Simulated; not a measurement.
# An input for SiP2O7

```yaml
crystal:
  lattice:
    - [7.733667, 0.0, 0.0]
    - [0.0, 7.733667, 0.0]
    - [0.0, 0.0, 7.733667]
  atoms:
    - { symbol: Si, position: [0.0, 0.0, 0.0] }
    - { symbol: Si, position: [0.5, 0.0, 0.5] }
    - { symbol: Si, position: [0.5, 0.5, 0.0] }
    - { symbol: Si, position: [0.0, 0.5, 0.5] }
    - { symbol: P, position: [0.619006, 0.880994, 0.119006] }
    - { symbol: P, position: [0.880994, 0.119006, 0.619006] }
    - { symbol: P, position: [0.119006, 0.619006, 0.880994] }
    - { symbol: P, position: [0.380994, 0.380994, 0.380994] }
    - { symbol: P, position: [0.619006, 0.619006, 0.619006] }
    - { symbol: P, position: [0.880994, 0.380994, 0.119006] }
    - { symbol: P, position: [0.119006, 0.880994, 0.380994] }
    - { symbol: P, position: [0.380994, 0.119006, 0.880994] }
    - { symbol: O, position: [0.9391, 0.195244, 0.101233] }
    - { symbol: O, position: [0.4391, 0.304756, 0.898767] }
    - { symbol: O, position: [0.0609, 0.695244, 0.398767] }
    - { symbol: O, position: [0.304756, 0.898767, 0.4391] }
    - { symbol: O, position: [0.398767, 0.0609, 0.695244] }
    - { symbol: O, position: [0.898767, 0.4391, 0.304756] }
    - { symbol: O, position: [0.195244, 0.101233, 0.9391] }
    - { symbol: O, position: [0.101233, 0.9391, 0.195244] }
    - { symbol: O, position: [0.695244, 0.398767, 0.0609] }
    - { symbol: O, position: [0.804756, 0.601233, 0.5609] }
    - { symbol: O, position: [0.601233, 0.5609, 0.804756] }
    - { symbol: O, position: [0.5609, 0.804756, 0.601233] }
    - { symbol: O, position: [0.5, 0.5, 0.5] }
    - { symbol: O, position: [0.0, 0.5, 0.0] }
    - { symbol: O, position: [0.0, 0.0, 0.5] }
    - { symbol: O, position: [0.5, 0.0, 0.0] }
    - { symbol: O, position: [0.4391, 0.195244, 0.398767] }
    - { symbol: O, position: [0.398767, 0.4391, 0.195244] }
    - { symbol: O, position: [0.195244, 0.398767, 0.4391] }
    - { symbol: O, position: [0.304756, 0.601233, 0.9391] }
    - { symbol: O, position: [0.898767, 0.0609, 0.804756] }
    - { symbol: O, position: [0.804756, 0.898767, 0.0609] }
    - { symbol: O, position: [0.101233, 0.5609, 0.695244] }
    - { symbol: O, position: [0.601233, 0.9391, 0.304756] }
    - { symbol: O, position: [0.695244, 0.101233, 0.5609] }
    - { symbol: O, position: [0.9391, 0.304756, 0.601233] }
    - { symbol: O, position: [0.5609, 0.695244, 0.101233] }
    - { symbol: O, position: [0.0609, 0.804756, 0.898767] }
kpoints:
  mp_grid: { grid: [3, 3, 3] }
scf:
  occupations: { method: fermi_dirac, width: 0.02 }
  max_iter: 50
hamiltonian:
  xc: pbe
  pseudopotentials: { kind: nc }
output:
  forces: true
  stress: true
  populations: true
  efg: { quadrupole_moments_barn: { O: -0.02558 }, contact_densities: true }
magnetization:
  spin_polarized: true
  spin_orbit: true
```

```sh
dft run input.yaml --threads 1 --pin off --max-ram 2560MiB --backend cpu --events-out ev --progress --plain --runs-dir out
```

(1) Does this calculation finish, and if not, why?

Answers

(1) The program refused the input. The input holds spin-orbit coupling on scalar files. The program says:

```
Error: 3 input errors — fix all and re-run
  1. inconsistent input (magnetization.spin_orbit, magnetization.noncollinear): true requires noncollinear: true — spin–orbit coupling acts on 2-spinor wavefunctions; set both flags
  2. inconsistent input (magnetization.spin_orbit, hamiltonian.pseudopotentials.kind): true requires a fully-relativistic hamiltonian.pseudopotentials.kind (nc_fr or paw_fr), or kind: all_electron without datasets and paw, which then solves Dirac's equation on LAPW. paw_fr resolves this project's PAW files (source: dft) by j as it reads them
```

Against a sound input the change was `magnetization`: not typed → {spin_polarized: true, spin_orbit: true}; `hamiltonian.pseudopotentials`: {kind: paw} → {kind: nc}; `scf.max_iter`: not typed → 50.

With the sound settings the run converges and gives V_zz (10²¹ V/m²) Si 0.017 (η 0.00), P 4.64 (η 0.00), O13 13.41 (η 0.11), O25 16.65 (η 0.00); a site carries the number of its first atom in the input.
